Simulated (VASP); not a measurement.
The system is HfS2.

```xyz
3
Lattice="3.6397 0.0000 0.0000 -1.8198 3.1520 0.0000 0.0000 0.0000 6.0556" Properties=species:S:1:pos:R:3 pbc="T T T"
Hf    0.0000    0.0000    0.0000
S     0.0000    2.1014    1.4294
S     1.8198    1.0507    4.6262
```

The cell is a database's computed one.

* Program: VASP 6.6.1
* Task: relaxation of cell and atoms
* Functional: vdW-DF
* Potentials or basis: VASP PAW PBE potentials, release 64 (Hf_pv, S)
* Cutoff: 600 eV
* k mesh: 8 × 8 × 5
* Occupations: fermi-dirac, width 0.05 eV
* Spin: no spin polarisation

At the start: pressure 4.4 GPa; volume 23.16 Å³/atom.

Problem. Where does the relaxation end?

Solution. Over 10 steps the energy falls by 14.1 meV/atom and the volume is 24.40 Å³/atom (+5.4 %); space group P-3m1 (No. 164, to 0.05 Å).

The path:
```csv
step,energy change (eV),largest force (eV/Å),pressure (GPa),volume (Å³)
1,0.0000,0.5086,4.36,69.47
2,0.0297,0.7529,-4.70,76.00
3,-0.0406,0.0772,0.03,72.19
4,-0.0406,0.0661,0.09,72.13
5,-0.0410,0.0453,0.09,72.25
6,-0.0413,0.0127,0.06,72.44
7,-0.0415,0.0197,-0.02,72.62
8,-0.0419,0.0402,-0.25,73.14
9,-0.0420,0.0321,-0.20,73.16
10,-0.0422,0.0079,-0.05,73.20
```

Final structure:
```cif
data_structure
_symmetry_space_group_name_H-M 'P 1'
_symmetry_Int_Tables_number 1
_cell_length_a 3.6973
_cell_length_b 3.6973
_cell_length_c 6.1829
_cell_angle_alpha 90.000
_cell_angle_beta 90.000
_cell_angle_gamma 120.000
_cell_volume 73.20
loop_
_atom_site_label
_atom_site_type_symbol
_atom_site_fract_x
_atom_site_fract_y
_atom_site_fract_z
_atom_site_occupancy
Hf1 Hf 0.00000 0.00000 0.00000 1
S1 S 0.33333 0.66667 0.23431 1
S2 S 0.66667 0.33333 0.76569 1
```

Caveat: the PAW data sets were made with another functional, which shifts forces and pressure a little.

Cost: the vdW-DF cell relaxation behind this (3 atoms in its input) took 7.8 min of wall time on one MPI rank of Intel Xeon 6975P-C (Granite Rapids). The command was `mpirun -np 1 vasp_std > vasp.out`. The host was shared with other jobs.
